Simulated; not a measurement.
# Point defect: B interstitial in WS2

Method: DFT PBE+D3(BJ), scalar-relativistic, plane waves, PAW. Run with 420 eV cutoff, 3×3×2 k-mesh, shifted by half a step, Gaussian smearing of 0.01 eV, collinear spin in charge 0, +2 alone.

Host crystal, relaxed:

```
CELL_PARAMETERS angstrom
3.15411 0.00000 0.00000
-1.57705 2.73154 0.00000
0.00000 0.00000 12.14450
ATOMIC_POSITIONS crystal
W 0.33333 0.66667 0.75000
W 0.66667 0.33333 0.25000
S 0.33333 0.66667 0.12033
S 0.66667 0.33333 0.62033
S 0.33333 0.66667 0.37967
S 0.66667 0.33333 0.87967
```

Supercell of 24 atoms, rows in host cell vectors: 2 0 0; -2 -2 0; 0 0 -1. Atoms relax at the host's cell from a start displaced at random by 0.06 Å near the defect, so other minima may exist. The cell is small, so energies carry finite-size errors of tenths of an eV. The host's Kohn–Sham gap is 0.88 eV. Atoms are taken from and returned to the elements' standard states. Charged cells are corrected for image charges with the computed static dielectric tensor (mean 11.7) and aligned with the host's potential at far atoms (alignment terms reach 0.44 eV; the program doubts the alignment in some charges, where it is up to 0.44 eV). No band-filling term is added, and the Fermi level counts from the host's valence band top.

Spin-orbit coupling is left out, which matters for the bands and energies of heavy elements.

Defect: B interstitial at (0.000, 0.000, 0.192) of the host cell.

Problem. What is the formation energy of the neutral defect?

Solution. 3.92 eV.

Problem. Does the neutral defect carry a moment, and how do its surroundings relax?

Solution. It changes the cell's moment by 0.33 μB (a fraction, from partly filled bands). The nearest neighbours before are 3 W at 1.95 Å, 3 S at 2.02 Å; after relaxation the atoms near the site are 3 S at 1.88 Å, 3 W at 2.36 Å; the largest move is 0.48 Å.

Problem. Charges +3, +2, +1, 0 were computed. Which is stable where in the gap?

Solution. Among the charges computed the stable one is +3 at the valence band top, changing to +1 at 0.06 eV, changing to 0 at 0.26 eV. In charge +3, +2, +1, 0 the cell has partly filled bands: a level of the defect may be part filled, the carrier may sit in the host's bands, or levels may cross between the k points, so transitions that involve it are doubtful. Without the alignment that the program doubts, the level (+3/+2) would lie at -0.38 eV, outside the gap, so these runs don't decide whether the defect changes charge there. Other sites of the defect weren't tried. Levels between neighbouring charges: (+3/+2) 0.19 eV, (+2/+1) -0.06 eV, (+1/0) 0.26 eV.

Wall times, where recorded: PBE+D3(BJ) single point (24 atoms), 1.3 s on 4 threads of AMD EPYC 9R45 (Zen 5); PBE+D3(BJ) relaxation (4 runs, 25 atoms), 2.1 to 14 min each on 4 threads of virtual AMD Turin (Zen 5). Launch command: `dft run input.yaml --threads 4 --pin off --max-ram 10240MiB --backend cpu --events-out ev --progress --plain --runs-dir out`. Each time covers all that its run computed. The machines were shared with other jobs. The program was a development build.
